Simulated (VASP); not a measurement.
# NbAgO3 in VASP: one cell, several levels of theory, part 2 of 2

VASP 6.6.1, plane waves, PAW. The steps go on from the part before.

### 3 r2SCAN

INCAR reads:

```
ENCUT = 520.000000
SIGMA = 0.010000
EDIFF = 1.00e-07
ALGO = Normal
METAGGA = R2SCAN
PREC = Accurate
IBRION = -1
ISIF = 2
ISMEAR = 0
NBANDS = 29
NELM = 120
NSW = 0
LASPH = .TRUE.
LCHARG = .FALSE.
LWAVE = .FALSE.
LREAL = .FALSE.
```

KPOINTS reads:

```
KPOINTS created by Atomic Simulation Environment
0
Gamma
6 6 6
0 0 0
```

KPOINTS_OPT reads:

```
special points
6
Reciprocal
0.0000000000 0.0000000000 0.0000000000 1
0.0000000000 0.5000000000 0.0000000000 1
0.5000000000 0.5000000000 0.0000000000 1
0.5000000000 0.5000000000 0.5000000000 1
0.0000000000 0.5000000000 0.5000000000 1
0.0000000000 0.0000000000 0.5000000000 1
```

POSCAR reads:

```
Nb Ag O
 1.0000000000000000
     3.9614601411568522    0.0000000000000000    0.0000000000000000
    -0.0000000000000000    3.9614601411568522   -0.0000000000000000
     0.0000000000000000   -0.0000000000000000    3.9614601411568522
 Nb  Ag  O
   1   1   3
Cartesian
  0.0000000000000000 -0.0000000000000000 -0.0000000000000000
  1.9807300705784261  1.9807300705784261  1.9807300705784261
  1.9807300705784261  0.0000000000000000  0.0000000000000000
 -0.0000000000000000  1.9807300705784261 -0.0000000000000000
  0.0000000000000000 -0.0000000000000000  1.9807300705784261
```

The run is started by

```console
> mpirun -np 1 vasp_std
```

Printed to the terminal (iteration lines stand in OSZICAR):

```text
POSCAR found type information on POSCAR NbAgO
 POSCAR found :  3 types and       5 ions
 -----------------------------------------------------------------------------
|                                                                             |
|                                                                             |
|     You enforced a specific xc type in the INCAR file but a different       |
|     I HOPE YOU KNOW WHAT YOU ARE DOING!                                     |
|                                                                             |
 -----------------------------------------------------------------------------

 LDA part: xc-table for (None), standard interpolation
 POSCAR, INCAR and KPOINTS ok, starting setup
 FFT: planning ... GRIDC
 FFT: planning ... GRID_SOFT
 FFT: planning ... GRID
 WAVECAR not read
 entering main loop
 Start KPOINTS_OPT (optional k-point list driver)
k-point batch [1-6\6]
```

OSZICAR:

```text
N       E                     dE             d eps       ncg     rms          rms(c)
DAV:   1     0.350550315323E+03    0.35055E+03   -0.23654E+04  1160   0.150E+03
DAV:   2    -0.697056379352E+02   -0.42026E+03   -0.40401E+03  1419   0.464E+02
DAV:   3    -0.965434312865E+02   -0.26838E+02   -0.26447E+02  1465   0.115E+02
DAV:   4    -0.983974436670E+02   -0.18540E+01   -0.18493E+01  2045   0.261E+01
DAV:   5    -0.984165479013E+02   -0.19104E-01   -0.19093E-01  1441   0.237E+00    0.192E+01
DAV:   6    -0.741453906162E+02    0.24271E+02   -0.27973E+01  1744   0.488E+01    0.728E+00
DAV:   7    -0.744303551642E+02   -0.28496E+00   -0.15536E+00  1361   0.110E+01    0.382E+00
DAV:   8    -0.744782286148E+02   -0.47873E-01   -0.22459E-01  1457   0.467E+00    0.895E-01
DAV:   9    -0.744833930295E+02   -0.51644E-02   -0.57126E-02  1946   0.223E+00    0.398E-01
DAV:  10    -0.744845372029E+02   -0.11442E-02   -0.13651E-02  1680   0.110E+00    0.201E-01
DAV:  11    -0.744839570383E+02    0.58016E-03   -0.28529E-03  1667   0.498E-01    0.770E-02
DAV:  12    -0.744839719821E+02   -0.14944E-04   -0.25261E-04  1600   0.125E-01    0.291E-02
DAV:  13    -0.744839725658E+02   -0.58369E-06   -0.41627E-05  1568   0.768E-02    0.450E-03
DAV:  14    -0.744839731474E+02   -0.58155E-06   -0.50572E-06  1478   0.161E-02    0.355E-03
DAV:  15    -0.744839728427E+02    0.30466E-06   -0.10205E-06  1753   0.879E-03    0.896E-04
DAV:  16    -0.744839728066E+02    0.36141E-07   -0.50139E-08   785   0.173E-03
   1 F= -.74483973E+02 E0= -.74483973E+02  d E =-.174428E-21
       N       E                     dE             ncg
DAV:   1     0.225582636953E+04   -0.54927E+04      348
DAV:   2    -0.245136505904E+03   -0.25010E+04      420
DAV:   3    -0.398439054028E+03   -0.15330E+03      478
DAV:   4    -0.405208315371E+03   -0.67693E+01      514
DAV:   5    -0.405366971081E+03   -0.15866E+00      507
DAV:   6    -0.405368990493E+03   -0.20194E-02      480
DAV:   7    -0.405369042049E+03   -0.51556E-04      494
DAV:   8    -0.405369043386E+03   -0.13363E-05      408
DAV:   9    -0.405369043414E+03   -0.28729E-07      344
```

OUTCAR, selected sections:

```text
k-points           NKPTS =     20   k-points in BZ     NKDIM =     20   number of bands    NBANDS=     29

   NELECT =      42.0000    total number of electrons

   dimension x,y,z NGX =    30 NGY =   30 NGZ =   30
   dimension x,y,z NGXF=    60 NGYF=   60 NGZF=   60

  energy-cutoff  :      520.00
  volume of cell :       62.17
      direct lattice vectors                 reciprocal lattice vectors
     3.961460141  0.000000000  0.000000000     0.252432175  0.000000000  0.000000000
     0.000000000  3.961460141  0.000000000     0.000000000  0.252432175  0.000000000
     0.000000000  0.000000000  3.961460141     0.000000000  0.000000000  0.252432175

 k-points in reciprocal lattice and weights: KPOINTS created by Atomic Simulation Env
   0.00000000  0.00000000  0.00000000       0.005
   0.16666667  0.00000000  0.00000000       0.028
   0.33333333  0.00000000  0.00000000       0.028
   0.50000000  0.00000000  0.00000000       0.014
   0.16666667  0.16666667  0.00000000       0.056
   0.33333333  0.16666667  0.00000000       0.111
   0.50000000  0.16666667  0.00000000       0.056
   0.33333333  0.33333333  0.00000000       0.056
[... 12 more k-points ...]

 E-fermi :   5.0090

 k-point     1 :       0.0000    0.0000    0.0000
  band No.  band energies     occupation
      1     -52.0114      2.00000
      2     -27.3418      2.00000
      3     -27.3418      2.00000
      4     -27.3418      2.00000
      5     -13.8245      2.00000
      6     -13.3197      2.00000
      7     -13.3197      2.00000
      8       1.9237      2.00000
      9       1.9237      2.00000
     10       1.9237      2.00000
     11       3.2930      2.00000
     12       3.2930      2.00000
     13       3.3892      2.00000
     14       3.3892      2.00000
     15       3.3892      2.00000
     16       3.4321      2.00000
     17       3.4321      2.00000
     18       3.4321      2.00000
     19       3.7536      2.00000
     20       3.7536      2.00000
     21       3.7536      2.00000
     22       6.8649      0.00000
     23       6.8649      0.00000
     24       6.8649      0.00000
     25       7.3077      0.00000
     26      10.5667      0.00000
     27      10.5667      0.00000
     28      18.0813      0.00000
     29      18.0813      0.00000

 k-point     2 :       0.1667    0.0000    0.0000
  band No.  band energies     occupation
      1     -52.0106      2.00000
      2     -27.3869      2.00000
      3     -27.3404      2.00000
      4     -27.3404      2.00000
      5     -13.7286      2.00000
      6     -13.3127      2.00000
      7     -13.1222      2.00000
      8       1.3615      2.00000
      9       1.8257      2.00000
     10       1.8257      2.00000
     11       2.6654      2.00000
     12       2.6830      2.00000
     13       2.6830      2.00000
     14       2.8031      2.00000
     15       3.3679      2.00000
     16       3.4160      2.00000
     17       3.5953      2.00000
     18       3.5953      2.00000
     19       4.0470      2.00000
     20       4.0633      2.00000
     21       4.0633      2.00000
     22       6.8293      0.00000
     23       7.5426      0.00000
     24       7.5426      0.00000
     25       7.9423      0.00000
     26      10.5706      0.00000
     27      11.6911      0.00000
     28      15.9644      0.00000
     29      17.9160      0.00000

 k-point     3 :       0.3333    0.0000    0.0000
  band No.  band energies     occupation
      1     -52.0090      2.00000
      2     -27.4751      2.00000
      3     -27.3378      2.00000
      4     -27.3378      2.00000
      5     -13.6364      2.00000
      6     -13.2996      2.00000
      7     -12.5753      2.00000
      8      -0.0852      2.00000
      9       1.6699      2.00000
     10       1.6699      2.00000
     11       1.8823      2.00000
     12       2.0287      2.00000
     13       2.0287      2.00000
     14       2.1553      2.00000
     15       3.4555      2.00000
     16       3.4555      2.00000
     17       3.4712      2.00000
     18       3.5193      2.00000
     19       4.5300      2.00000
     20       4.5746      2.00000
     21       4.5746      2.00000
     22       6.7562      0.00000
     23       8.7379      0.00000
     24       8.7379      0.00000
     25       9.3344      0.00000
     26      10.5777      0.00000
     27      12.9861      0.00000
     28      14.1010      0.00000
     29      17.6253      0.00000

 k-point     4 :       0.5000    0.0000    0.0000
  band No.  band energies     occupation
      1     -52.0082      2.00000
      2     -27.5182      2.00000
      3     -27.3364      2.00000
      4     -27.3364      2.00000
      5     -13.6099      2.00000
      6     -13.2929      2.00000
      7     -12.2475      2.00000
      8      -0.8529      2.00000
      9       1.6114      2.00000
     10       1.6662      2.00000
     11       1.6662      2.00000
     12       1.7088      2.00000
     13       1.7088      2.00000
     14       1.9680      2.00000
     15       3.4167      2.00000
     16       3.4167      2.00000
     17       3.4997      2.00000
     18       3.5970      2.00000
     19       4.7031      2.00000
     20       4.7793      2.00000
     21       4.7793      2.00000
     22       6.7186      0.00000
     23       9.3132      0.00000
     24       9.3132      0.00000
     25      10.5750      0.00000
     26      10.5809      0.00000
     27      11.9604      0.00000
     28      14.2694      0.00000
     29      17.5138      0.00000

[... the tables of k-points 5 to 20 left out ...]

  Total       -0.0296072     -0.0296072     -0.0296072     -0.0000000     -0.0000000      0.0000000
  in kB       -0.7630297     -0.7630297     -0.7630297     -0.0000000     -0.0000000      0.0000000
  external PRESSURE =      -0.7630297 kB  Pullay stress =       0.0000000 kB

 POSITION                                       TOTAL-FORCE (eV/Angst)
 -----------------------------------------------------------------------------------
      0.00000      0.00000      0.00000         0.000000      0.000000      0.000000
      1.98073      1.98073      1.98073         0.000000      0.000000      0.000000
      1.98073      0.00000      0.00000         0.000000      0.000000      0.000000
      0.00000      1.98073      0.00000         0.000000      0.000000      0.000000
      0.00000      0.00000      1.98073         0.000000      0.000000      0.000000
 -----------------------------------------------------------------------------------
    total drift:                                0.000000     -0.000000      0.000000

  FREE ENERGIE OF THE ION-ELECTRON SYSTEM (eV)
  ---------------------------------------------------
  free  energy   TOTEN  =       -74.4839728066 eV

  energy  without entropy=      -74.4839728066  energy(sigma->0) =      -74.48397281
```

Hardware: 1 MPI rank of Intel Xeon Platinum 8488C, shared host.

The levels at the points of KPOINTS_OPT are read from vasprun.xml.

Levels at the named points, in eV from the top of band v (v: the last filled band by count, c: the next):

```
point    v−1      v     c   c+1
    Γ  -1.19  -1.19  1.92  1.92
    X  -0.17  -0.17  1.77  4.37
    M  -0.55   0.00  4.40  4.40
    R  -0.37  -0.37  4.13  5.56
```

The r2SCAN gap is 1.77 eV and indirect (M to X), with 1.94 eV as the least direct one. The pressure is -0.08 GPa; the forces vanish within 0.01 eV/Å.

### 4 Results

The summary covers parts 1 to 2.

| level | gap (eV) | pressure (GPa) | unnamed code: gap (eV) | unnamed code: pressure (GPa) |
| --- | --- | --- | --- | --- |
| PBE | 1.43 | 4.33 | 1.45 | 4.71 |
| r2SCAN | 1.77 | -0.08 | 1.80 | -0.04 |

The gap runs from 1.43 eV (PBE) to 1.77 eV (r2SCAN). At this one volume the pressure spans -0.1 GPa (r2SCAN) to 4.3 GPa (PBE): PBE wants the largest cell and r2SCAN the smallest. The two programs agree on the gap within 0.04 eV, far less than the spread between functionals. Datasets and cutoffs are each program's own. VASP's cell holds 42 valence electrons and the unnamed code's 50.

Wall times with 5 atoms in the input: PBE single point, 54 s; r2SCAN single point, 2.1 min. They ran on one MPI rank of Intel Xeon Platinum 8488C. This isn't a like-for-like benchmark. The machines were shared with other jobs.
